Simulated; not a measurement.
# TlI: what symmetry allows forces and stress to be

```yaml
crystal:
  lattice:
    - [2.27528, -5.88642, 0.00577]
    - [2.27528, 5.88642, 0.00577]
    - [0.01323, 0.00000, 5.29968]
  atoms:
    - { symbol: Tl, position: [0.61136, 0.38864, 0.25000] }
    - { symbol: Tl, position: [0.39510, 0.60490, 0.75000] }
    - { symbol: I, position: [0.87342, 0.12658, 0.25000] }
    - { symbol: I, position: [0.12012, 0.87988, 0.75000] }
```

These are results of DFT PBE, scalar-relativistic, plane waves, PAW, not measurements.

Settings: cutoff 420 eV, Γ-centred mesh 6×6×6 on the computed 4-atom cell, Gaussian smearing of 0.02 eV; no spin polarisation.

This distorted cell has space group C2, with 2 operations.

Question: Without a calculation: in which directions can each atom feel a force?

Answer: A force must be left unchanged by every operation that keeps its atom in place, so it lies in the space that those operations leave fixed. Atoms that the group maps onto each other feel forces of one size.
```json
{"atom": "Tl1", "site symmetry": "2", "operations at the site": "2", "equivalent to atom": "1", "allowed force (Cartesian)": "along (0.00, 1.00, 0.00)"}
{"atom": "Tl2", "site symmetry": "2", "operations at the site": "2", "equivalent to atom": "2", "allowed force (Cartesian)": "along (0.00, 1.00, 0.00)"}
{"atom": "I3", "site symmetry": "2", "operations at the site": "2", "equivalent to atom": "3", "allowed force (Cartesian)": "along (0.00, 1.00, 0.00)"}
{"atom": "I4", "site symmetry": "2", "operations at the site": "2", "equivalent to atom": "4", "allowed force (Cartesian)": "along (0.00, 1.00, 0.00)"}
```

That leaves 4 independent force components of 12, tied by 1 condition that the forces sum to zero, so 3 remain. A relaxation in this cell that keeps the symmetry moves the atoms in these directions alone.

Question: And the stress tensor?

Answer: It must be invariant under the point group, which leaves 4 independent components: yz, xy vanish.

Question: Do the computed values obey this?

Answer: Yes. Forces (eV/Å):
```
Tl1  0.000  0.250  0.000
Tl2  0.000  0.053  0.000
I3   0.000 -0.046  0.000
I4   0.000 -0.257  0.000
```

Stress (GPa, compression positive, xx yy zz yz xz xy): 2.63 6.20 2.65 0.00 -0.10 0.00. The program imposes the same operations on density, forces and stress, so this confirms the analysis and is no independent test of the calculation.

Spin–orbit coupling is left out, which can shift energies with elements as heavy as these.

The PBE single point behind this (4 atoms in its input) took 30 s of wall time on one thread (processor not recorded). The program was a development build.
